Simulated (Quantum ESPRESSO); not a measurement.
Crystal: GdB2.

```xyz
3
Lattice="3.3020 0.0000 0.0000 -1.6510 2.8596 0.0000 0.0000 0.0000 3.9460" Properties=species:S:1:pos:R:3 pbc="T T T"
Gd    0.0000    0.0000    0.0000
B     0.0000    1.9064    1.9730
B     1.6510    0.9532    1.9730
```

The cell comes from a database or a generator and needn't be the stable form of this composition.

```yaml
Program: Quantum ESPRESSO 7.5
Task: single point
Functional: PBE
Potentials_or_basis: SSSP 1.3 efficiency PBE
Cutoff: 748 eV
Density_cutoff: 5987 eV
k_mesh: 9 × 9 × 7
Occupations: fermi-dirac, width 0.05 eV
Spin: collinear spin, ferromagnetic start
Starting_moments: "[7.0, 0.0, 0.0] μB"
```

On this cell: pressure -0.2 GPa; largest force under 0.003 eV/Å; net moment 7.21 μB per cell; site moments Gd +6.97; B -0.01 μB; band gap on the k mesh none (metal or under the smearing width).

The same run follows on a disturbed copy (atoms moved at random, drawn with an rms of 0.05 Å):

```xyz
3
Lattice="3.3020 0.0000 0.0000 -1.6510 2.8596 0.0000 0.0000 0.0000 3.9460" Properties=species:S:1:pos:R:3 pbc="T T T"
Gd   -0.0012   -0.0569   -0.0156
B    -0.0488    1.9390    1.9846
B     1.6773    0.9600    1.9823
```

**Question.** What does the disturbed cell give?

**Answer.** The energy (extrapolated to zero smearing) moves by +14.6 meV/atom; pressure 0.2 GPa; largest force 0.663 eV/Å; net moment 7.20 μB per cell; site moments Gd +6.95; B -0.01 μB; band gap on the k mesh none (metal or under the smearing width).

Forces on the atoms (eV/Å):
```
Gd  -0.092  0.535  0.202
B    0.524 -0.388 -0.117
B   -0.432 -0.147 -0.085
```

Stress tensor (GPa, compression positive):
```
 0.92 -2.26 -0.06
-2.26 -1.05  0.30
-0.06  0.30  0.73
```

Caveats: spin-orbit coupling is left out, which moves the levels of the heavy elements; a cell with one magnetic atom can't hold antiferromagnetic order, which such compounds often take; without U or exact exchange the f levels are misplaced, which can shift volumes.

Run times: of two timed runs behind this (PBE single point; inputs of 3 atoms), the shorter took 2 min of wall time and the longer 8.6 min, on one thread of Arm Neoverse V1. Launch command: `OMP_NUM_THREADS=1 pw.x -in pw.in > pw.out`. The hosts were shared, so the times are rough.
